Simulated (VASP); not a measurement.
Ac:

```
CELL_PARAMETERS angstrom
0.00000 2.65550 2.65550
2.65550 0.00000 2.65550
2.65550 2.65550 0.00000
ATOMIC_POSITIONS crystal
Ac 0.00000 0.00000 0.00000
```

Base run:

| Property | Result |
| --- | --- |
| Program | VASP 6.6.1 |
| Functional | LDA |
| Potentials or basis | VASP PAW LDA potentials, release 64 (Ac) |
| Cutoff | 520 eV |
| k mesh | 11 × 11 × 11 |
| Occupations | fermi-dirac, width 0.05 eV |
| Spin | no spin polarisation |

Its results: band gap on the k mesh none (metal or under the smearing width); pressure 2.8 GPa.

The run is repeated on the same cell with these changes: functional from LDA to PBE; potentials or basis from VASP PAW LDA potentials, release 64 (Ac) to VASP PAW PBE potentials, release 64 (Ac). What comes out?

Band gap on the k mesh none (metal or under the smearing width); pressure 6.5 GPa.

Caveats: spin-orbit coupling is left out, which moves the levels of the heavy elements.

Wall time of the runs: LDA single point, 12 s; PBE single point, 14 s. They ran on one MPI rank of Intel Xeon Platinum 8488C (Sapphire Rapids). Launch command: `mpirun -np 1 vasp_std > vasp.out`. Each time covers all that its run computed. The hosts were shared with other jobs.
